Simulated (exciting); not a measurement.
Input of an exciting sodium run:

input.xml

```xml
<input>
  <title>MnPt</title>
  <structure speciespath="./" tshift="false">
    <crystal scale="5.3479249327">
      <basevect>0.999999999998 0.000000000000 0.000000000000</basevect>
      <basevect>0.000000000000 0.999999999998 0.000000000000</basevect>
      <basevect>0.000000000000 0.000000000000 1.293286219079</basevect>
    </crystal>
    <species speciesfile="Pt.xml" rmt="2.3">
      <atom coord="0.500000000000 0.500000000000 0.500000000000" bfcmt="0 0 0"/>
    </species>
    <species speciesfile="Mn.xml" rmt="2">
      <atom coord="0.000000000000 0.000000000000 0.000000000000" bfcmt="0 0 -8"/>
    </species>
  </structure>
  <groundstate do="fromscratch" ngridk="7 7 5" rgkmax="8" gmaxvr="14" lmaxapw="10" lmaxmat="10" lmaxvr="8" stype="Gaussian" swidth="0.00183747" nempty="28" ValenceRelativity="iora*" epsengy="1e-05" epspot="1e-05" maxscl="90" outputlevel="normal">
    <libxc exchange="XC_GGA_X_RGE2" correlation="XC_GGA_C_RGE2"/>
    <spin reducebf="0.5"/>
  </groundstate>
  <properties>
    <bandstructure>
      <plot1d>
        <path steps="120">
          <point coord="0 0 0" label="G"/>
          <point coord="0 0.5 0" label="X"/>
          <point coord="0.5 0.5 0" label="M"/>
          <point coord="0 0 0" label="G"/>
          <point coord="0 0 0.5" label="Z"/>
          <point coord="0 0.5 0.5" label="R"/>
          <point coord="0.5 0.5 0.5" label="A"/>
          <point coord="0 0 0.5" label="Z" breakafter="true"/>
          <point coord="0 0.5 0" label="X"/>
          <point coord="0 0.5 0.5" label="R" breakafter="true"/>
          <point coord="0.5 0.5 0" label="M"/>
          <point coord="0.5 0.5 0.5" label="A"/>
        </path>
      </plot1d>
    </bandstructure>
    <chargedensityplot>
      <plot3d>
        <box grid="15 15 19">
          <origin coord="0 0 0"/>
          <point coord="1 0 0"/>
          <point coord="0 1 0"/>
          <point coord="0 0 1"/>
        </box>
      </plot3d>
    </chargedensityplot>
    <elfplot>
      <plot3d>
        <box grid="15 15 19">
          <origin coord="0 0 0"/>
          <point coord="1 0 0"/>
          <point coord="0 1 0"/>
          <point coord="0 0 1"/>
        </box>
      </plot3d>
    </elfplot>
    <exccplot>
      <plot3d>
        <box grid="15 15 19">
          <origin coord="0 0 0"/>
          <point coord="1 0 0"/>
          <point coord="0 1 0"/>
          <point coord="0 0 1"/>
        </box>
      </plot3d>
    </exccplot>
  </properties>
</input>
```

Potentials or basis: all-electron LAPW+lo, shipped species files, valence relativity iora*.

The run is started by

```console
$ OMP_NUM_THREADS=1 exciting_smp
```

(1) What does it give for the site moments?

(2) Estimate the net moment.

## Answers

(1) Pt +0.33; Mn +3.54 μB.

(2) 4.15 μB per cell.

Time and hardware: the RGE2 band structure behind this (2 atoms in its input) took 3 min of wall time on one thread of Intel Xeon 6975P-C (Granite Rapids). The host was shared with other jobs.
